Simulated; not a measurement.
A 6-atom cell of Ba₂PdO₃ started from a crystallographic database was relaxed with 4 functionals, cell and atoms free, the symmetry of the start kept (meshes: PBE 8×8×8, r2SCAN 8×8×8, PBEsol 8×8×8, LDA 8×8×8). Spin-unpolarised throughout; all numbers are computed.

The LDA result:
Space group Immm (No. 71). a = 3.773 Å, b = 4.020 Å, c = 13.016 Å, α = 90.00°, β = 90.00°, γ = 90.00°

| atom | site | symmetry | x | y | z |
| --- | --- | --- | --- | --- | --- |
| Ba | 4i | mm2 | 0.0000 | 0.0000 | 0.6458 |
| Pd | 2a | mmm | 0.0000 | 0.0000 | 0.0000 |
| O | 2d | mmm | 0.0000 | 0.5000 | 0.0000 |
| O | 4i | mm2 | 0.0000 | 0.0000 | 0.8448 |

The symmetry is Immm (No. 71, orthorhombic); conventional cell a = 3.773 Å, b = 4.020 Å, c = 13.016 Å, 16.45 Å³ an atom. Around Ba lie 7 O at 2.59–2.76 Å; around Pd lie 4 O at 2.01–2.02 Å; around O lie 2 Pd at 2.01 Å and 4 Ba at 2.68 Å; around O lie 1 Pd at 2.02 Å and 5 Ba at 2.59–2.76 Å.

Task: Order the functionals by the relaxed volume, smallest first.
A. PBE
B. r2SCAN
C. LDA
D. PBEsol

Result: C (16.45 Å³/atom), D (16.98 Å³/atom), B (17.51 Å³/atom), A (17.84 Å³/atom).

Task: What lattice does PBEsol give?

Result: a = 3.811 Å, b = 4.065 Å, c = 13.151 Å; the volume differs by +3.2 % from LDA's. Ba is surrounded by 7 O at 2.62–2.79 Å; Pd is surrounded by 4 O at 2.03–2.04 Å; O is surrounded by 2 Pd at 2.03 Å and 4 Ba at 2.70 Å (further sites aren't listed).

Task: How does the cell change with PBE?

Result: a = 3.874 Å, b = 4.134 Å, c = 13.369 Å; the volume differs by +8.5 % from LDA's. Ba has 7 O at 2.67–2.84 Å; Pd has 4 O at 2.07–2.08 Å; O has 2 Pd at 2.07 Å and 4 Ba at 2.74 Å (further sites aren't listed).

Task: Held at the r2SCAN cell, what mean stress do LDA and PBE find, and does its sign point to their own minimum?

Result: Yes. LDA -6.36 GPa, and its relaxed volume is -6.0 % from r2SCAN's; PBE +1.95 GPa, and its relaxed volume is +1.9 % from r2SCAN's. Compression counts positive, so a positive stress asks for a larger cell.

The cell is metallic with PBE, PBEsol, LDA, and these meshes limit the relaxed cells of a metal.

Wall-clock times with 6 atoms in the input: LDA single point, 21 s; PBE band structure, 26 s; LDA relaxation, 75 s; PBEsol relaxation, 89 s; PBE relaxation, 96 s; r2SCAN relaxation, 1.8 min. They ran on 2 threads of AMD EPYC 7R13 (Zen 3). Launch command: `dft run input.yaml --threads 2 --pin off --max-ram 29491MiB --backend cpu --events-out ev --progress --plain --runs-dir out`. The times give a sense of scale, and aren't a controlled comparison. The hosts were shared, and the program was a development build.
